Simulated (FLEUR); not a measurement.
## BIr: single point with PBEsol+U

Crystal: BIr.

```
Ir B
1.0
     3.04211    0.00000    0.00000
    -1.52105    2.63454    0.00000
     0.00000    0.00000    2.70297
Ir B
1 1
Direct
  0.66667 0.33333 0.00000
  0.00000 0.00000 0.50000
```

The cell comes from a database or a generator and needn't be the stable form of this composition.

| Item | Value |
| --- | --- |
| Program | FLEUR MaX-R8.1 (later development tree) |
| Task | single point |
| Functional | PBEsol |
| Potentials or basis | all-electron |
| Basis | FLAPW |
| Kmax | 4.9 1/bohr |
| k mesh | 8 × 8 × 8 |
| Occupations | fermi-dirac, width 0.05 eV |
| Spin | no spin polarisation |
| Hubbard terms | Ir d U = 2 eV |

```
Band gap on the k mesh                                : none (metal or under the smearing width)
Valence electrons inside the program's atomic spheres : Ir 29.17; B 1.17 (radii Ir 2.37, B 1.47 bohr)
```

Levels at points of the mesh, in eV from the Fermi level:
```
           k point  band 15  band 16  band 17  band 18  band 19  band 20
(0.00, 0.00, 0.00)    -5.15    -1.17    -1.17     2.71     5.69     5.69
(0.00, 0.00, 0.50)    -4.59    -3.50    -3.50     1.76     4.61     4.61
(0.00, 0.50, 0.00)    -3.89    -1.69    -1.56     0.34     1.01     7.13
(0.00, 0.50, 0.50)    -3.32    -0.95    -0.73     0.49     5.94     6.00
```

Eigenvalues of the final occupation matrices:
```
       site  spin  trace               eigenvalues
atom type 1     1   6.35  1.10 1.30 1.30 1.32 1.32
```

Core levels (eV from the Fermi level):
| atom | levels |
| --- | --- |
| 1 Ir | 1s1/2 -75989.9, 2s1/2 -13279.6, 2p1/2 -12720.3, 2p3/2 -11093.4, 3s1/2 -3101.8, 3p1/2 -2851.5, 3p3/2 -2495.2, 4s1/2 -657.4, 3d3/2 -2077.4, 3d5/2 -2000.5, 4p1/2 -551.8, 4p3/2 -467.5, 4d3/2 -294.5, 4d5/2 -278.9 |
| 2 B | 1s1/2 -173.5 |

Wall time 52 s on 1 thread of Arm Neoverse V2, with other jobs on the host, peak memory 0.08 GiB.

Caveat: U without spin polarisation on a metal has little footing; the U is typed as a test and isn't derived for this compound. The run has no spin-orbit coupling, so splittings on Ir are missing.
